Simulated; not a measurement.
ZnS: a jump of Li

All numbers below come from DFT PBE, scalar-relativistic, plane waves, PAW. (420 eV cutoff, 2×2×2 k-mesh, Gaussian smearing of 0.02 eV, no spin polarisation)

In a supercell of 16 host sites with charge +1, interstitial Li hops to an equivalent place, moving 3.85 Å between the relaxed ends. Climbing-image nudged elastic band at fixed cell with images 0 (start) to 6 (end), the path measured over all atoms, converged to 0.05 eV/Å; the order of the saddle wasn't checked, and the small cell leaves errors of about a tenth of an eV.

Start:

```
CELL_PARAMETERS angstrom
5.44231 0.00000 5.44231
0.00000 -5.44231 5.44231
5.44231 -5.44231 0.00000
ATOMIC_POSITIONS crystal
Zn 0.50002 0.00002 0.00002
Zn 0.49998 0.50585 0.99998
Zn 0.00588 0.99998 0.99995
Zn 0.99620 0.49622 0.01707
Zn 0.49995 0.99997 0.50589
Zn 0.51711 0.49620 0.49618
Zn 0.99613 0.01724 0.49613
Zn 0.99601 0.49607 0.49600
S 0.37431 0.87438 0.37855
S 0.37423 0.37852 0.37852
S 0.87850 0.87429 0.37850
S 0.87629 0.37641 0.37626
S 0.37648 0.87646 0.87648
S 0.37434 0.37856 0.87433
S 0.87855 0.87438 0.87430
S 0.87852 0.37853 0.87422
Li 0.12621 0.62638 0.62617
```

Atom 17 jumps to (1.346, -9.510, 4.095) Å.

Q: Give the energy along the band and the structure at its top.

A:
```csv
image,path (Å),E − E(0) (eV),Li x (Å),Li y (Å),Li z (Å),force on Li (eV/Å)
0,0.00,0.000,4.095,-6.817,4.096,0.00
1,0.78,0.120,3.687,-7.218,3.718,0.17
2,1.56,0.009,3.221,-7.674,3.285,0.51
3,2.34,-0.419,2.789,-8.096,2.846,0.19
4,3.13,-0.155,2.367,-8.507,3.139,0.64
5,3.91,0.148,1.903,-8.961,3.572,0.01
6,4.93,0.000,1.346,-9.510,4.095,0.00
```

Barrier 0.15 eV. An image lies below the start, so the start isn't the lowest place along this path. Image 5:
```
CELL_PARAMETERS angstrom
5.44231 0.00000 5.44231
0.00000 -5.44231 5.44231
5.44231 -5.44231 0.00000
ATOMIC_POSITIONS crystal
Zn 0.48755 0.00941 0.02140
Zn 0.50221 0.50896 0.99254
Zn 0.99740 0.02343 0.98770
Zn 0.00203 0.50871 0.99257
Zn 0.48755 0.00939 0.47787
Zn 0.51250 0.47803 0.50285
Zn 0.03106 0.00914 0.47801
Zn 0.00204 0.50871 0.49292
S 0.38790 0.85178 0.37826
S 0.37699 0.37738 0.36748
S 0.87753 0.88574 0.36494
S 0.88397 0.37718 0.36754
S 0.37455 0.88587 0.86790
S 0.37698 0.37739 0.87438
S 0.87753 0.88574 0.86800
S 0.87437 0.39197 0.86494
Li 0.67974 0.97666 0.66990
```

Cost: 1 run of about 14 core-minutes, on Arm Neoverse V1 (shared hosts).